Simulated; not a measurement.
**Rb2H4Pd: a single-point run**

Wanted: field gradients for Rb2H4Pd.

Program: an electronic-structure code. Level of theory: DFT, PBE, plane-wave PAW, default files, scalar-relativistic. These are calculated values, not measurements.

### Step 1. Starting point

It takes space group P4_2/mnm (No. 136, tetragonal). The conventional cell has a = 5.866 Å, b = 5.866 Å, c = 8.571 Å, α = 90.00°, β = 90.00°, γ = 90.00°. Rb (site symmetry -4) is surrounded by 8 H at 2.97 to 3.01 Å. H (site symmetry 2mm) is surrounded by 1 Pd at 1.65 Å. Around H (site symmetry m2m) lie 1 Pd at 1.65 Å. Pd (site symmetry mmm) has 4 H at 1.65 Å as nearest neighbours.

Coordinates:

```xyz
14
Lattice="5.8662 0.0000 0.0000 0.0000 5.8662 0.0000 0.0000 0.0000 8.5709" Properties=species:S:1:pos:R:3 pbc="T T T"
Rb    0.0000    2.9331    2.1427
Rb    2.9331    0.0000    6.4282
Rb    0.0000    2.9331    6.4282
Rb    2.9331    0.0000    2.1427
H     2.9331    2.9331    2.6380
H     0.0000    0.0000    6.9234
H     2.9331    2.9331    5.9329
H     0.0000    0.0000    1.6475
H     1.7669    4.0993    4.2855
H     4.0993    1.7669    4.2855
H     1.1662    1.1662    0.0000
H     4.7000    4.7000    0.0000
Pd    2.9331    2.9331    4.2855
Pd    0.0000    0.0000    0.0000
```

### Step 2. The calculation

The input, input.yaml:

```yaml
crystal:
  lattice:
    - [5.86620338, 0.0, 0.0]
    - [0.0, 5.86620338, 0.0]
    - [0.0, 0.0, 8.57090789]
  atoms:
    - { symbol: Rb, position: [0.0, 0.5, 0.25] }
    - { symbol: Rb, position: [0.5, 0.0, 0.75] }
    - { symbol: Rb, position: [0.0, 0.5, 0.75] }
    - { symbol: Rb, position: [0.5, 0.0, 0.25] }
    - { symbol: H, position: [0.5, 0.5, 0.30778309] }
    - { symbol: H, position: [0.0, 0.0, 0.80778309] }
    - { symbol: H, position: [0.5, 0.5, 0.69221691] }
    - { symbol: H, position: [0.0, 0.0, 0.19221691] }
    - { symbol: H, position: [0.30119647, 0.69880353, 0.5] }
    - { symbol: H, position: [0.69880353, 0.30119647, 0.5] }
    - { symbol: H, position: [0.19880353, 0.19880353, 0.0] }
    - { symbol: H, position: [0.80119647, 0.80119647, 0.0] }
    - { symbol: Pd, position: [0.5, 0.5, 0.5] }
    - { symbol: Pd, position: [0.0, 0.0, 0.0] }
kpoints:
  mp_grid: { grid: [5, 5, 4] }
scf:
  occupations: { method: fermi_dirac, width: 0.05 }
  mixing: { algorithm: anderson, beta: 0.005, ndim: 1 }
  max_iter: 50
hamiltonian:
  xc: pbe
  pseudopotentials: { kind: paw }
output:
  forces: true
  stress: true
  populations: true
  efg:
    quadrupole_moments_barn: { Rb: 0.1335, H: 0.00285783, Pd: 0.66 }
    contact_densities: true
```

Command:

```bash
> dft run input.yaml --threads 1 --pin off --max-ram 2560MiB --backend cpu --events-out ev --progress --plain --runs-dir out
```

**Question.** How will this run end, and is anything wrong with its input?

The program finished normally, with warnings (gradients without spin orbit). That alone doesn't make the input a sound one.

Look at the input: scf.mixing.algorithm is anderson; scf.mixing.beta is 0.005; scf.mixing.ndim is 1. The risk: mixing too weak. The residual crept for many cycles and then fell at once, which so weak a step can't do by itself: the program changed its mixing. Several mixing settings were changed at once, so this run can't tell how much each is to blame.

Run again and compare: delete scf.mixing.algorithm, scf.mixing.beta and scf.mixing.ndim (the default then holds).

Time and hardware: of two timed runs behind this (inputs of 14 atoms), the shorter took 22 s of wall time and the longer 91 s, on one thread of Arm Neoverse V1. The hosts were shared, so the times are rough. The program was a development build.
